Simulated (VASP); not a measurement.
Write the native input for VASP 6.6.1 that does the following.

```
Task                   : single point
Functional             : PBEsol
Potentials or basis    : VASP PAW PBE potentials, release 64 (Li_sv, H, F)
Cutoff                 : 520 eV
k mesh                 : 9 × 9 × 9
Occupations            : gaussian, width 0.05 eV
Spin                   : no spin polarisation
Dipole correction      : no
Further INCAR settings : ALGO = Fast; EDIFF = 1e-06; NBANDS = 17
```

The structure of LiHF2 lies in POSCAR:

```
LiHF2
1.0
    1.6715629541      0.8469633691      4.4354169052
   -1.2624042207      0.8469633691      4.2979605430
    0.2045793667     -1.6939267382      4.3666887241
Li H F
1 1 2
Direct
    0.0000000000      0.0000000000      0.0000000000
    0.5000000000      0.5000000000      0.5000000000
    0.4133018800      0.4133018800      0.4133018800
    0.5866981200      0.5866981200      0.5866981200
```

The cell comes from a database or a generator and needn't be the stable form of this composition.

The cell isn't the ideal one: strain +0.0937 x Voigt [0, 0, 0, 0, 1, 0], atoms carried along.

The input as run:

INCAR

```
SYSTEM = LiHF2
PREC     = Accurate       ! precision mode
ENCUT    = 520            ! plane-wave cutoff, eV
EDIFF    = 1E-6           ! SCF threshold, eV
ISMEAR   = 0              ! smearing method
SIGMA    = 0.05           ! smearing width, eV
LREAL    = .FALSE.        ! projectors in reciprocal space
LASPH    = .TRUE.         ! aspherical terms in the spheres
NELM     = 100            ! most SCF steps
ALGO     = Fast           ! electronic algorithm
ISIF     = 2              ! what is computed and relaxed
LWAVE    = .FALSE.        ! write WAVECAR
LCHARG   = .FALSE.        ! write CHGCAR
GGA      = PS             ! functional
NBANDS   = 17             ! bands
```

KPOINTS

```
Automatic mesh
0
G
  9 9 9
  0 0 0
```

Potentials or basis: VASP PAW PBE potentials, release 64 (Li_sv, H, F).

Command:

```bash
$ cat potpaw_PBE.64/Li_sv/POTCAR potpaw_PBE.64/H/POTCAR potpaw_PBE.64/F/POTCAR > POTCAR
$ mpirun -np 1 vasp_std > vasp.out
```

Results of the run:

```yaml
Largest_force: 0.205 eV/Å
Band_gap_on_the_k_mesh: 8.18 eV, indirect (least direct gap 8.48 eV)
```

Caveat: the PAW data sets were made with another functional, which shifts forces and pressure a little; an odd mesh through Γ misses points on the zone boundary, where band edges often lie.

Wall time 3.1 min on 1 thread of Intel(R) Xeon(R) 6975P-C (Granite Rapids), with other jobs on the host, peak memory 0.33 GiB.
